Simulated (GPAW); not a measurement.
## Fe: relaxation of cell and atoms with PBEsol

Crystal: Fe.

```
CELL_PARAMETERS angstrom
2.43416 0.00000 0.00000
-1.21708 2.10804 0.00000
0.00000 0.00000 3.84193
ATOMIC_POSITIONS crystal
Fe 0.66667 0.33333 0.75000
Fe 0.33333 0.66667 0.25000
```

This isn't the form of Fe at room conditions, which is bcc.

```json
{"Program": "GPAW 26.7.0", "Task": "relaxation of cell and atoms", "Functional": "PBEsol", "Potentials or basis": "PAW data sets generated in the run's folder for this functional", "Cutoff": "600 eV", "Basis": "pw", "k mesh": "9 × 9 × 5", "Occupations": "fermi-dirac, width 0.05 eV", "Spin": "collinear spin, ferromagnetic start", "Starting moments": "[3.0, 3.0] μB", "Target pressure": "5 GPa", "Maxiter": "150", "Optimizer": "BFGS", "Fmax": "0.02 eV/Å", "Max steps": "60", "Convergence": "density=1e-05 forces=0.0001"}
```

| Item | Value |
| --- | --- |
| Relaxed volume | 9.79 Å³/atom |
| Relaxed cell | a = 2.426 Å, b = 2.426 Å, c = 3.842 Å, α = 90.00°, β = 90.00°, γ = 120.00° |
| Space group after relaxing (to 0.05 Å) | P6_3/mmc (No. 194) |
| Energy change on relaxing (the enthalpy is what falls) | +1.6 meV/atom |
| Ionic steps | 5 |
| Pressure after relaxing | 5.0 GPa |
| Band gap on the k mesh | none (metal or under the smearing width) |
| Net moment | 0.00 μB per cell |

The path:
| step | energy change (eV) | largest force (eV/Å) | pressure (GPa) | volume (Å³) |
| --- | --- | --- | --- | --- |
| 1 | 0.0000 | 0.0000 | 2.63 | 19.71 |
| 2 | 0.0012 | 0.0000 | 3.67 | 19.65 |
| 3 | 0.0034 | 0.0000 | 5.13 | 19.57 |
| 4 | 0.0034 | 0.0000 | 5.12 | 19.57 |
| 5 | 0.0032 | 0.0000 | 5.00 | 19.57 |

Final structure:
```yaml
crystal:
  lattice:
    - [2.42551, 0.00000, 0.00000]
    - [-1.21276, 2.10056, 0.00000]
    - [0.00000, 0.00000, 3.84198]
  atoms:
    - { symbol: Fe, position: [0.66667, 0.33333, 0.75000] }
    - { symbol: Fe, position: [0.33333, 0.66667, 0.25000] }
```

Levels at points of the mesh, in eV from the Fermi level:
Spin up:
| k point | band 6 | band 7 | band 8 | band 9 | band 10 | band 11 |
| --- | --- | --- | --- | --- | --- | --- |
| (0.00, 0.00, 0.00) | -1.33 | -1.33 | -0.94 | -0.94 | 0.33 | 0.72 |
Spin down:
| k point | band 4 | band 5 | band 6 | band 7 | band 8 | band 9 | band 10 | band 11 | band 12 | band 13 |
| --- | --- | --- | --- | --- | --- | --- | --- | --- | --- | --- |
| (0.00, 0.00, 0.00) | -1.83 | -1.70 | -1.33 | -1.33 | -0.94 | -0.94 | 0.33 | 0.72 | 0.72 | 9.08 |

Run time: 56 s on 1 thread of Intel(R) Xeon(R) 6975P-C (Granite Rapids) (shared host), peak memory 0.23 GiB.

Caveat: each step starts from the last one's moments, so a moment once lost doesn't come back; the starting moments collapsed, and a magnetic state may lie lower; the real-space grid changes only in steps as the cell moves.
